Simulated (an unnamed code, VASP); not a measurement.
Given: the input of a run of VASP 6.6.1 on AlAs.

Contents of INCAR:

```
SYSTEM = AlAs
ALGO     = Normal         ! electronic algorithm
EDIFF    = 1E-7           ! SCF threshold, eV
ENCUT    = 520            ! plane-wave cutoff, eV
GGA      = PE             ! functional
ISIF     = 2              ! what is computed and relaxed
ISMEAR   = -1             ! smearing method
LASPH    = .True.         ! aspherical terms in the spheres
LCHARG   = .False.        ! write CHGCAR
LREAL    = .False.        ! projectors in reciprocal space
LWAVE    = .False.        ! write WAVECAR
NBANDS   = 16             ! bands
NELM     = 80             ! most SCF steps
PREC     = Accurate       ! precision mode
SIGMA    = 0.05           ! smearing width, eV
```

KPOINTS

```
k-points
0
Gamma
  8 8 4
  0 0 0
```

POSCAR

```
AlAs
1.0
    4.0550631716      0.0000000000      0.0000000000
   -2.0275315858      3.5117877205      0.0000000000
    0.0000000000      0.0000000000      6.6643649922
As Al
2 2
Direct
    0.6666666667      0.3333333333      0.8753170000
    0.3333333333      0.6666666667      0.3753170000
    0.6666666667      0.3333333333      0.5006830000
    0.3333333333      0.6666666667      0.0006830000
```

Potentials or basis: VASP PAW PBE potentials, release 64 (As, Al).

Command:

```bash
$ cat potpaw_PBE.64/As/POTCAR potpaw_PBE.64/Al/POTCAR > POTCAR
$ mpirun -np 1 vasp_std > vasp.out
```

Question: Set up the same calculation for the unnamed code. Potentials there: unnamed-code PAW.

Answer: As run (the cutoff follows the program's own potentials):

File input.yaml:

```yaml
crystal:
  lattice:
    - [4.0550631716, 0.0, 0.0]
    - [-2.0275315858, 3.5117877205, 0.0]
    - [0.0, 0.0, 6.6643649922]
  atoms:
    - { symbol: As, position: [0.6666666667, 0.3333333333, 0.875317] }
    - { symbol: As, position: [0.3333333333, 0.6666666667, 0.375317] }
    - { symbol: Al, position: [0.6666666667, 0.3333333333, 0.500683] }
    - { symbol: Al, position: [0.3333333333, 0.6666666667, 0.000683] }
hamiltonian:
  xc: pbe
  pseudopotentials: { kind: paw }
kpoints:
  mp_grid: { grid: [8, 8, 4] }
scf:
  occupations: { method: fermi_dirac, width: 0.05 }
output:
  forces: true
  stress: true
  eigenvalues: true
```

Potentials or basis: unnamed-code PAW.

Launch:

```sh
$ dft run input.yaml --threads 2 --pin off --max-ram 5120MiB --backend cpu --events-out ev --progress --plain --runs-dir out
```

Both were run:

|  | VASP | unnamed code | unnamed code less VASP |
| --- | --- | --- | --- |
| gap on the k mesh at the Fermi level (eV) | 1.66 | 1.66 | +0.006 |
| least direct gap on the mesh (eV) | 1.66 | 1.66 | +0.006 |
| pressure (GPa) | -0.5 | -0.6 | -0.15 |

The functional is the same, so the differences come from potentials, cutoffs and numerics. The two sets of potentials don't hold the same shells in valence.

A k mesh can miss the band edges.

Cost of the runs:

|  | VASP | unnamed code |
| --- | --- | --- |
| wall time | not given | 3.8 s |
| run on | 1 core | 2 threads |
| processor | AMD EPYC 9R45 (Zen 5) | Intel Xeon at 2.7 GHz |
| launch command | `mpirun -np 1 vasp_std > vasp.out` | `dft run input.yaml --threads 2 --pin off --max-ram 5120MiB --backend cpu --events-out ev --progress --plain --runs-dir out` |

Each run was timed once on a shared host, so it is rough. A run may also have computed things that aren't shown. The unnamed code was a development build. These times show the scale of the cost.
